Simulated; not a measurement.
## Density of states of NbRh

```cif
data_structure
_symmetry_space_group_name_H-M 'Pmma'
_symmetry_Int_Tables_number 51
_cell_length_a 4.5100
_cell_length_b 2.8130
_cell_length_c 4.8080
_cell_angle_alpha 90.000
_cell_angle_beta 90.000
_cell_angle_gamma 90.000
_cell_volume 61.00
loop_
_atom_site_label
_atom_site_type_symbol
_atom_site_symmetry_multiplicity
_atom_site_Wyckoff_symbol
_atom_site_fract_x
_atom_site_fract_y
_atom_site_fract_z
_atom_site_occupancy
Nb1 Nb 2 e 0.25000 0.00000 0.18200 1
Rh1 Rh 2 f 0.25000 0.50000 0.67200 1
```

The runs use the primitive cell with vectors (4.510, 0.000, 0.000), (0.000, 2.813, 0.000), (0.000, 0.000, 4.808) Å, to which the k mesh refers.

The geometry is COD entry 1522782, unchecked; take it as a test cell.

Level of theory: DFT, PBE, all-electron LAPW, scalar-relativistic.

Sampling and basis: a Γ-centred 8×13×8 k mesh, Fermi–Dirac smearing of 0.03 eV, basis error target 1 meV/atom, no spin polarisation.

States per eV and cell, averaged over 0.4 eV, from -5.8 to 4.0 eV, with energies (bin centres) from the Fermi level; empty bins are left out. The partial columns, the largest 3 alone, are projections on Löwdin-orthogonalised atomic shells (those that the program's projection atoms carry: the occupied ones and, for some elements, an empty d or f shell; other empty shells have no column), summed over atoms of an element. Weights on diffuse s and p shells depend on that basis and aren't pure angular character.

| E (eV) | total | Rh 4d | Nb 4d | Rh 5s |
| --- | --- | --- | --- | --- |
| -5.7 | 0.48 | 0.02 | 0.03 | 0.19 |
| -5.3 | 1.68 | 0.55 | 0.46 | 0.35 |
| -4.9 | 5.57 | 2.76 | 1.64 | 0.59 |
| -4.5 | 6.75 | 3.99 | 1.90 | 0.39 |
| -4.1 | 5.24 | 3.31 | 1.38 | 0.19 |
| -3.7 | 6.34 | 4.37 | 1.45 | 0.17 |
| -3.3 | 4.83 | 3.47 | 1.05 | 0.11 |
| -2.9 | 5.89 | 4.16 | 1.32 | 0.16 |
| -2.5 | 4.83 | 3.57 | 0.98 | 0.12 |
| -2.1 | 5.73 | 4.09 | 1.26 | 0.17 |
| -1.7 | 6.34 | 4.34 | 1.51 | 0.22 |
| -1.3 | 3.93 | 2.23 | 1.33 | 0.13 |
| -0.9 | 4.10 | 1.83 | 1.87 | 0.14 |
| -0.5 | 4.21 | 1.28 | 2.48 | 0.12 |
| -0.1 | 4.62 | 1.15 | 2.98 | 0.12 |
| 0.3 | 3.82 | 1.00 | 2.38 | 0.10 |
| 0.7 | 2.63 | 0.75 | 1.58 | 0.07 |
| 1.1 | 2.73 | 0.90 | 1.59 | 0.06 |
| 1.5 | 2.87 | 0.91 | 1.71 | 0.08 |
| 1.9 | 3.58 | 1.01 | 2.28 | 0.11 |
| 2.3 | 3.10 | 0.63 | 2.14 | 0.11 |
| 2.7 | 3.45 | 0.62 | 2.45 | 0.18 |
| 3.1 | 3.58 | 0.57 | 2.60 | 0.18 |
| 3.5 | 4.65 | 0.74 | 3.49 | 0.16 |
| 3.9 | 3.91 | 0.52 | 2.95 | 0.15 |

Problem. Which of the resolved shells contributes most within 0.3 eV of the Fermi level?

Solution. Nb 4d, with 64 % of all states there; Rh 4d follows with 25 %.

Problem. Where is the centre of the filled Rh 4d states between -14 eV and the top of the filled states?

Solution. -2.87 eV from the Fermi level.

Run time: the run behind this (4 atoms in its input) needed 3.4 min of wall time on one thread (processor not recorded). The program was a development build.
